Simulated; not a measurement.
The system is LaGe3Rh.

```
La Rh Ge
1.0
    -2.21609    2.21609    5.05065
     2.21609   -2.21609    5.05065
     2.21609    2.21609   -5.05065
La Rh Ge
1 1 3
Direct
  0.57868 0.57868 0.00000
  0.23888 0.23888 0.00000
  0.00038 0.00038 0.00000
  0.84193 0.34193 0.50000
  0.34193 0.84193 0.50000
```

The cell is a database's computed one.

Base run:

| Property | Result |
| --- | --- |
| Program | unnamed code |
| Functional | LDA |
| Potentials or basis | built-in PAW |
| Cutoff | 420 eV (not typed: the program's choice for these potentials) |
| k mesh | 9 × 9 × 9 |
| Occupations | fermi-dirac, width 0.05 eV |
| Spin | no spin polarisation |

Its results: band gap on the k mesh none (metal or under the smearing width); pressure -5.1 GPa; largest force 0.149 eV/Å.

Task: The run is repeated on the same cell with these changes: functional from LDA to PBEsol. What comes out?

Result: Band gap on the k mesh none (metal or under the smearing width); pressure -2.5 GPa; largest force 0.078 eV/Å.

PBEsol binds less tightly than LDA, so the same cell stands under more pressure.

Caveats: spin-orbit coupling is left out, which moves the levels of the heavy elements; the PAW data sets come from PBE, with cores solved anew for the run's functional, which leaves a small shift of forces and pressure.

Wall time of the runs with 5 atoms in the input: LDA band structure, 22 s; PBEsol band structure, 23 s. They ran on 2 threads of Intel Xeon Platinum 8488C (Sapphire Rapids). Launch command: `dft run input.yaml --threads 2 --pin off --max-ram 5632MiB --backend cpu --events-out ev --progress --plain --runs-dir out`. This isn't a like-for-like benchmark. The hosts were shared, and the program was a development build.
